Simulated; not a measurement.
# SnS2 (Berndtite-2T) (P-3m1): notebook

One crystal, SnS2 (Berndtite-2T), is run at these levels: LDA; tasks: single point, equation of state.

Everything below comes from runs of the program. Logs are shortened: lines on timing, memory, paths and dates and some standing lists are left out, and cuts for length are marked.

## (1) The crystal as given

Symmetry: P-3m1, No. 164, trigonal system. Conventional cell: a = 3.639 Å, b = 3.639 Å, c = 5.868 Å, α = 90.00°, β = 90.00°, γ = 120.00°. Around Sn (site symmetry -3m) lie 6 S at 2.56 Å. S (site symmetry 3m) has 3 Sn at 2.56 Å as nearest neighbours.

## (2) Single point, LDA, 21.09 Å³/atom (volume scaled by 0.94)

Input file input.yaml:

```yaml
crystal:
  lattice:
    - [3.5647138496, 0.0, 0.0]
    - [-1.7823569248, 3.087132751, 0.0]
    - [0.0, 0.0, 5.7482112859]
  atoms:
    - { symbol: Sn, position: [0.0, 0.0, 0.0] }
    - { symbol: S, position: [0.6666666667, 0.3333333333, 0.75] }
    - { symbol: S, position: [0.3333333333, 0.6666666667, 0.25] }
kpoints:
  mp_grid: { grid: [8, 8, 5] }
scf:
  occupations: { method: fermi_dirac, width: 0.05 }
hamiltonian:
  xc: lda
  pseudopotentials: { kind: all_electron, lapw: { basis_error: 0.002 } }
output:
  forces: true
  stress: true
  eigenvalues: true
```

Potentials or basis: all-electron LAPW, scalar-relativistic.

The run is started by

```sh
$ dft run input.yaml --threads 2 --pin off --max-ram 8192MiB --backend cpu --events-out ev --progress --plain --runs-dir out
```

The log of the run:

```text
Warning: RAYON_NUM_THREADS=2 ignored (pool sized by the plan → 2); use --threads N
LAPW: plane waves up to 7.759 Å⁻¹, error target 2.0e-3 eV per atom; small_component_spin mean_spin; S in spheres of 1.090 Å, 14 of its electrons in bands, Dirac shells []; Sn in spheres of 1.421 Å, 22 of its electrons in bands, Dirac shells [] (how accurate: hamiltonian.pseudopotentials.lapw.basis_error, Limitations)
Engine: dft, aarch64-unknown-linux-gnu
Pseudopotentials: kind: all_electron
Pseudopotential: Sn, LAPW, valence charge 22, lapw/all_electron/scalar/gaussian/Sn, Koelling and Harmon's equation, gaussian nucleus
Pseudopotential: S, LAPW, valence charge 14, lapw/all_electron/scalar/gaussian/S, Koelling and Harmon's equation, gaussian nucleus
Functional definition: SPW92
  exchange = slater_x
  correlation = pw_c
Crystal: 3 atoms, lattice volume = 63.258 Å³
Basis set: ecut = 229.3402472961781 eV, 525 PW (Γ), exchange–correlation at level 2
Bands: 30, of which v1, the nominal top of the filled ones, is band 25 counted from 1 (24 counted from 0)
Symmetry: 12 space group operations
Space group: P-3m1 (ITA 164), of the structure as read, at distance tolerance 4.0e-5 Å
k-points: 40 of 320
Non-local potential: Sn, projectors of the file, none
Non-local potential: S, projectors of the file, none
Initial density: superposition of atomic densities (chi_scale 0.1, normalization cell, long waves kept (reshape's long-wave potential 0.14 eV rms))
Initial wavefunctions: plane waves of lowest kinetic energy (no species holds an atomic orbital)
Functional: x = slater, c = lda
iter 1 solved again at ethr=2.60e-3 eV; its pass at ethr=1.00e-1 eV (dr2=1.30e0 eV) is discarded
SCF iter   1: F=—  HF=-189607.062899 eV  |F-HF|=—  |Δ(HF+E_count)|=         —  Δρ=3.78e-2  dr2=1.30e0  ethr=2.60e-3  ⟨swp⟩=2.0  Hψ=8274  notcnv=0
preconditioner: auto → Resta (q_TF=auto, 2.623 Å⁻¹)  ε∞=3.1  [insulator: Δε(μ)=1.986 eV  Ē_g=16.409 eV  σ=0.050 eV  W_gap=1.00  n_scr=22 (ndim 8)  ℏωp=23.8 eV  f_vac=0.059  D(μ)=0.00/eV (n_scr^D=0)  ε∞_Penn≈3.1]
SCF iter   2: F=—  HF=-189606.573627 eV  |F-HF|=—  |Δ(HF+E_count)|=   4.89e-1  Δρ=1.58e-2  dr2=1.78e-1  ethr=2.60e-3  ⟨swp⟩=3.0  Hψ=3542  notcnv=0
SCF iter   3: F=—  HF=-189606.526064 eV  |F-HF|=—  |Δ(HF+E_count)|=   4.76e-2  Δρ=7.05e-3  dr2=3.54e-2  ethr=3.56e-4  ⟨swp⟩=2.0  Hψ=3440  notcnv=0
iter 4 solved again at ethr=2.67e-6 eV; its pass at ethr=7.08e-5 eV (dr2=1.33e-3 eV) is discarded
SCF iter   4: F=—  HF=-189606.519888 eV  |F-HF|=—  |Δ(HF+E_count)|=         —  Δρ=1.38e-3  dr2=1.31e-3  ethr=2.67e-6  ⟨swp⟩=2.0  Hψ=5848  notcnv=0
the basis was enlarged: its passes take 1.9 MiB over the memory plan, 2 of 2 planned eigensolver slots
SCF iter   5: F=—  HF=-189606.519266 eV  |F-HF|=—  |Δ(HF+E_count)|=   6.23e-4  Δρ=3.22e-4  dr2=6.47e-5  ethr=2.63e-6  ⟨swp⟩=2.2  Hψ=3253  notcnv=0
SCF iter   6: F=—  HF=-189606.519254 eV  |F-HF|=—  |Δ(HF+E_count)|=   1.17e-5  Δρ=1.27e-4  dr2=9.85e-6  ethr=1.29e-7  ⟨swp⟩=2.0  Hψ=3240  notcnv=0
SCF iter   7: F=—  HF=-189606.519259 eV  |F-HF|=—  |Δ(HF+E_count)|=   5.42e-6  Δρ=2.65e-5  dr2=5.22e-7  ethr=1.97e-8  ⟨swp⟩=2.5  Hψ=3262  notcnv=0
SCF iter   8: F=-189606.519260 eV  HF=-189606.519260 eV  |F-HF|=1.66e-9  |Δ(HF+E_count)|=   4.22e-7  Δρ=6.26e-6  dr2=3.30e-8  ethr=1.04e-9  ⟨swp⟩=3.0  Hψ=3379  notcnv=0
SCF 1 converged in 8 iterations: F = -189606.519260 eV  dr2 = 3.30e-8
SCF converged after 8 iterations
Free energy (F): -189606.519260 eV
Harris-Foulkes:  -189606.519260 eV  (|F-HF|=1.66e-9)
Internal energy: -189606.519260 eV  (E = F + TS)
E sigma→0 (E₀):  -189606.519260 eV
Entropy (-TS):   -0.000000 eV (-0.000 meV/atom)
Fermi energy:    9.810273 eV
--- Per-component energies (eV) ---
  E_band       = -3205.511964
  E_kinetic    = 198327.662531
  E_xc         = -5682.958651
  E_electrostatic = -382251.223140  (all electrons and nuclei)
  E_smearing   = -0.000000  (= −TS)
  E_closure    = 0.000000  (closes the sum)
  E_atoms      = -189591.549317  (free atoms, spherical and without spin; not in F)
  Σ components = -189606.519260   (vs F -189606.519260, Δ=0.00e0)
  Basis errors (estimates in eV, not in F): energy 8.3e-4 per atom: plane waves 8.0e-4 (4.8e-4 summed), levels above the bands 7.4e-63, relativity 4.4e-9, radial functions 3.3e-5, core shells 2.8e-8; eigenvalues (radial functions only) 5.0e-6; not estimated: angular momenta, meshes, grids; target (lapw.basis_error) 2.0e-3; muffin-tin radii S 1.090 Å, Sn 1.421 Å
--- Forces (eV/Å), atoms counted from 1 ---
  atom   1  Sn     0.00000000    -0.00000000     0.00000000
  atom   2  S     -0.00000000     0.00000000    -0.65760838
  atom   3  S      0.00000000    -0.00000000     0.65760838
  max |Σ_I F_I| component: 6.47e-32 eV/Å
--- Stress (GPa, compression-positive) ---
        5.402871       0.000000       0.000000
        0.000000       5.402871       0.000000
        0.000000      -0.000000       4.776512
  P = ⅓ Tr σ = 5.1941 GPa (51.941 kbar)
--- Band table (eV; the first three rows and the last of 40) ---
  k-point 0: bands = ["-194.4086", "-194.4086", "-140.1164", "-140.1164", "-140.1164", "-140.1164", "-140.0745", "-140.0745", "-119.3576", "-75.2952", "-75.2952", "-75.2854", "-11.8758", "-11.8758", "-11.8097", "-11.7738", "-11.7738", "-5.3147", "-2.9109", "3.1316", "8.3593", "8.3593", "8.7014", "8.7014", "9.1049", "11.2365", "12.5955", "14.4987", "14.4987", "17.9163"]
  k-point 1: bands = ["-194.4086", "-194.4086", "-140.1164", "-140.1164", "-140.1164", "-140.1164", "-140.0745", "-140.0745", "-119.3576", "-75.2952", "-75.2952", "-75.2854", "-11.8758", "-11.8758", "-11.8096", "-11.7738", "-11.7738", "-5.2561", "-3.0632", "3.5110", "8.2904", "8.3196", "8.3196", "8.7628", "8.7628", "11.7882", "12.6413", "14.3899", "14.3899", "17.9499"]
  k-point 2: bands = ["-194.4086", "-194.4086", "-140.1164", "-140.1164", "-140.1164", "-140.1164", "-140.0745", "-140.0745", "-119.3576", "-75.2952", "-75.2952", "-75.2854", "-11.8758", "-11.8758", "-11.8094", "-11.7739", "-11.7739", "-5.1467", "-3.3119", "4.3167", "7.0822", "8.2723", "8.2723", "8.8463", "8.8463", "12.3680", "12.7165", "14.2247", "14.2247", "17.8511"]
  k-point 39: bands = ["-194.4086", "-194.4086", "-140.1164", "-140.1164", "-140.1164", "-140.1164", "-140.0745", "-140.0745", "-119.3576", "-75.2960", "-75.2958", "-75.2853", "-11.9364", "-11.8831", "-11.7925", "-11.7585", "-11.7365", "-2.5875", "-2.2770", "1.5518", "4.3873", "4.7712", "5.5723", "8.4039", "8.6921", "12.0685", "14.4405", "14.6626", "16.1672", "16.8683"]
```

Wall time 7.5 s (2 threads of Arm Neoverse V1, shared host); peak memory 0.34 GiB.

Results:

- Free energy: -189606.5193 eV
- Pressure: 5.2 GPa
- Largest force: 0.658 eV/Å
- Band gap on the k mesh: 1.41 eV, indirect (least direct gap 1.92 eV)

Caveat: spin-orbit coupling is left out, which moves the levels of the heavy elements; an odd mesh through Γ misses points on the zone boundary, where band edges often lie.

## (3) Single point, LDA, 21.53 Å³/atom (volume scaled by 0.96)

Edit input.yaml of step 2 so:

```diff
@@ -2,5 +2,5 @@
   lattice:
-    - [3.5647138496, 0.0, 0.0]
-    - [-1.7823569248, 3.087132751, 0.0]
-    - [0.0, 0.0, 5.7482112859]
+    - [3.5898182954, 0.0, 0.0]
+    - [-1.7949091477, 3.1088738388, 0.0]
+    - [0.0, 0.0, 5.7886929809]
   atoms:
```

Potentials or basis: all-electron LAPW, scalar-relativistic.

The run is started by

```sh
$ dft run input.yaml --threads 2 --pin off --max-ram 8192MiB --backend cpu --events-out ev --progress --plain --runs-dir out
```

Run time: 7.1 s. Hardware: 2 threads of Arm Neoverse V1, shared host; peak memory 0.33 GiB.

It converged, with:

| Quantity | Value |
| --- | --- |
| Free energy | -189606.5536 eV |
| Pressure | 3.0 GPa |
| Largest force | 0.420 eV/Å |
| Band gap on the k mesh | 1.37 eV, indirect (least direct gap 1.87 eV) |

Caveat: spin-orbit coupling is left out, which moves the levels of the heavy elements; an odd mesh through Γ misses points on the zone boundary, where band edges often lie.

## (4) Single point, LDA, 21.98 Å³/atom (volume scaled by 0.98)

Edit input.yaml of step 3 so:

```diff
@@ -2,5 +2,5 @@
   lattice:
-    - [3.5898182954, 0.0, 0.0]
-    - [-1.7949091477, 3.1088738388, 0.0]
-    - [0.0, 0.0, 5.7886929809]
+    - [3.6145764453, 0.0, 0.0]
+    - [-1.8072882227, 3.1303150256, 0.0]
+    - [0.0, 0.0, 5.828616263]
   atoms:
```

The run is started by

```sh
$ dft run input.yaml --threads 2 --pin off --max-ram 8192MiB --backend cpu --events-out ev --progress --plain --runs-dir out
```

It took 6.6 s on 2 threads of Arm Neoverse V1, shared host; peak memory 0.33 GiB.

It converged, with:

```
Free energy            : -189606.5705 eV
Pressure               : 1.1 GPa
Largest force          : 0.202 eV/Å
Band gap on the k mesh : 1.33 eV, indirect (least direct gap 1.82 eV)
```

Caveat: spin-orbit coupling is left out, which moves the levels of the heavy elements; an odd mesh through Γ misses points on the zone boundary, where band edges often lie.

## (5) Single point, LDA, 22.43 Å³/atom

Edit input.yaml of step 4 so:

```diff
@@ -2,5 +2,5 @@
   lattice:
-    - [3.6145764453, 0.0, 0.0]
-    - [-1.8072882227, 3.1303150256, 0.0]
-    - [0.0, 0.0, 5.828616263]
+    - [3.639, 0.0, 0.0]
+    - [-1.8195, 3.1514664444, 0.0]
+    - [0.0, 0.0, 5.868]
   atoms:
```

The run is started by

```sh
$ dft run input.yaml --threads 2 --pin off --max-ram 8192MiB --backend cpu --events-out ev --progress --plain --runs-dir out
```

Wall time 7.1 s (2 threads of Arm Neoverse V1, shared host); peak memory 0.33 GiB.

Results (log left out):

```yaml
Free_energy: -189606.5719 eV
Pressure: -0.7 GPa
Band_gap_on_the_k_mesh: 1.28 eV, indirect (least direct gap 1.73 eV)
```

Caveat: spin-orbit coupling is left out, which moves the levels of the heavy elements; an odd mesh through Γ misses points on the zone boundary, where band edges often lie.

## (6) Single point, LDA, 22.88 Å³/atom (volume scaled by 1.02)

Edit input.yaml of step 5 so:

```diff
@@ -2,5 +2,5 @@
   lattice:
-    - [3.639, 0.0, 0.0]
-    - [-1.8195, 3.1514664444, 0.0]
-    - [0.0, 0.0, 5.868]
+    - [3.6631000401, 0.0, 0.0]
+    - [-1.83155002, 3.1723376913, 0.0]
+    - [0.0, 0.0, 5.9068620597]
   atoms:
```

Potentials or basis: all-electron LAPW, scalar-relativistic.

The run is started by

```sh
$ dft run input.yaml --threads 2 --pin off --max-ram 8192MiB --backend cpu --events-out ev --progress --plain --runs-dir out
```

Wall time 6.5 s (2 threads of Arm Neoverse V1, shared host); peak memory 0.33 GiB.

Results (log left out):

```yaml
Free_energy: -189606.5596 eV
Pressure: -2.2 GPa
Largest_force: 0.183 eV/Å
Band_gap_on_the_k_mesh: 1.24 eV, indirect (least direct gap 1.61 eV)
```

Caveat: spin-orbit coupling is left out, which moves the levels of the heavy elements; an odd mesh through Γ misses points on the zone boundary, where band edges often lie.

## (7) Single point, LDA, 23.33 Å³/atom (volume scaled by 1.04)

Edit input.yaml of step 6 so:

```diff
@@ -2,5 +2,5 @@
   lattice:
-    - [3.6631000401, 0.0, 0.0]
-    - [-1.83155002, 3.1723376913, 0.0]
-    - [0.0, 0.0, 5.9068620597]
+    - [3.6868870705, 0.0, 0.0]
+    - [-1.8434435353, 3.192937864, 0.0]
+    - [0.0, 0.0, 5.9452193816]
   atoms:
```

The run is started by

```sh
$ dft run input.yaml --threads 2 --pin off --max-ram 8192MiB --backend cpu --events-out ev --progress --plain --runs-dir out
```

Run time: 6.5 s. Hardware: 2 threads of Arm Neoverse V1, shared host; peak memory 0.33 GiB.

Results (log left out):

| Quantity | Value |
| --- | --- |
| Free energy | -189606.5349 eV |
| Pressure | -3.6 GPa |
| Largest force | 0.353 eV/Å |
| Band gap on the k mesh | 1.20 eV, indirect (least direct gap 1.51 eV) |

Caveat: spin-orbit coupling is left out, which moves the levels of the heavy elements; an odd mesh through Γ misses points on the zone boundary, where band edges often lie.

## (8) Single point, LDA, 23.78 Å³/atom (volume scaled by 1.06)

Edit input.yaml of step 7 so:

```diff
@@ -2,5 +2,5 @@
   lattice:
-    - [3.6868870705, 0.0, 0.0]
-    - [-1.8434435353, 3.192937864, 0.0]
-    - [0.0, 0.0, 5.9452193816]
+    - [3.7103710608, 0.0, 0.0]
+    - [-1.8551855304, 3.2132755961, 0.0]
+    - [0.0, 0.0, 5.983088042]
   atoms:
```

The run is started by

```sh
$ dft run input.yaml --threads 2 --pin off --max-ram 8192MiB --backend cpu --events-out ev --progress --plain --runs-dir out
```

Run time: 6.5 s. Hardware: 2 threads of Arm Neoverse V1, shared host; peak memory 0.33 GiB.

The run converged. Its results:

```yaml
Free_energy: -189606.4994 eV
Pressure: -4.8 GPa
Largest_force: 0.509 eV/Å
Band_gap_on_the_k_mesh: 1.16 eV, indirect (least direct gap 1.41 eV)
```

Caveat: spin-orbit coupling is left out, which moves the levels of the heavy elements; an odd mesh through Γ misses points on the zone boundary, where band edges often lie.

## (9) Equation of state, LDA

Potentials or basis: all-electron LAPW, scalar-relativistic.

This step only gathers the single runs of the series.

Results:

```yaml
Equilibrium_volume: 22.25 Å³/atom
Bulk_modulus_at_fixed_shape_and_positions: 85 GPa
Pressure_derivative_of_the_bulk_modulus: 4.8
```

Energy against volume, from the lowest point:
| volume (Å³/atom) | energy (meV/atom) |
| --- | --- |
| 21.086 | 17.56 |
| 21.535 | 6.10 |
| 21.983 | 0.47 |
| 22.432 | 0.00 |
| 22.880 | 4.12 |
| 23.329 | 12.34 |
| 23.778 | 24.19 |

Caveat: the cell was scaled at fixed shape and fractional positions, which overstates the stiffness of a crystal with free parameters, most of all of layers and chains.
